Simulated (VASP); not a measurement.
Input of a VASP 6.6.1 run:

File INCAR:

```
PREC = Accurate
ENCUT = 520
EDIFF = 1E-6
ISMEAR = 0
SIGMA = 0.02
LREAL = F
LASPH = T
NELM = 100
ALGO = Fast
ISIF = 2
LWAVE = F
LCHARG = T
GGA = PS
LELF = T
LVHAR = T
NBANDS = 16
```

The input KPOINTS:

```
regular mesh
0
Gamma
  6 6 4
```

The input POSCAR:

```
HCl
1.0
    3.8895270906      0.0000000000      0.0000000000
    0.0000000000      3.9018227935      0.0000000000
    0.0000000000      0.0000000000      5.3059848962
H Cl
2 2
Direct
    0.0000000000      0.0000000000      0.7115359889
    0.5000000000      0.5000000000      0.2115359889
    0.0000000000      0.0000000000      0.9564640111
    0.5000000000      0.5000000000      0.4564640111
```

Potentials or basis: VASP PAW PBE potentials, release 64 (H, Cl).

The run is started by

```sh
$ cat potpaw_PBE.64/H/POTCAR potpaw_PBE.64/Cl/POTCAR > POTCAR
$ mpirun -np 1 vasp_std > vasp.out
```

(1) Predict the largest force.

(2) Estimate the band gap on the k mesh.

(3) Estimate the pressure.

Answers

(1) 0.101 eV/Å.

(2) 5.08 eV.

(3) -0.2 GPa.

Caveat: the PAW data sets were made with another functional, which shifts forces and pressure a little.

Timing: the PBEsol single point behind this (4 atoms in its input) took 64 s of wall time on one MPI rank of Intel Xeon Platinum 8375C (Ice Lake). The host was shared with other jobs.
